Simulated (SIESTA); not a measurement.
NbC (Niobocarbide):

```
CELL_PARAMETERS angstrom
0.00000 2.23455 2.23455
2.23455 0.00000 2.23455
2.23455 2.23455 0.00000
ATOMIC_POSITIONS crystal
Nb 0.00000 0.00000 0.00000
C 0.50000 0.50000 0.50000
```

Base run:

- Program: SIESTA 5.4.2
- Functional: PBE
- Potentials or basis: PseudoDojo 0.4 standard (PBE files)
- Basis: DZP (energy shift 0.003 Ry; two zetas on semicore shells)
- Grid cutoff: 800 Ry
- Energy shift: 0.003 Ry
- k mesh: 10 × 10 × 10
- Occupations: fermi-dirac, width 0.05 eV
- Spin: no spin polarisation

Its results: band gap on the k mesh none (metal or under the smearing width); pressure 7.6 GPa.

The run is repeated on the same cell with these changes: basis from DZP (energy shift 0.003 Ry; two zetas on semicore shells) to TZP (energy shift 0.003 Ry; two zetas on semicore shells). What comes out?

Band gap on the k mesh none (metal or under the smearing width); pressure 5.8 GPa.

Caveats: the basis of atomic orbitals isn't converged, which shifts pressures, moduli and gaps.

Of two timed runs behind this (PBE single point; inputs of 2 atoms), the shorter took 79 s of wall time and the longer 2.1 min, on one thread of Intel Xeon 6975P-C (Granite Rapids). Launch command of the longer: `siesta NbC.fdf > NbC.out 2>&1`. The hosts were shared, so the times are rough.
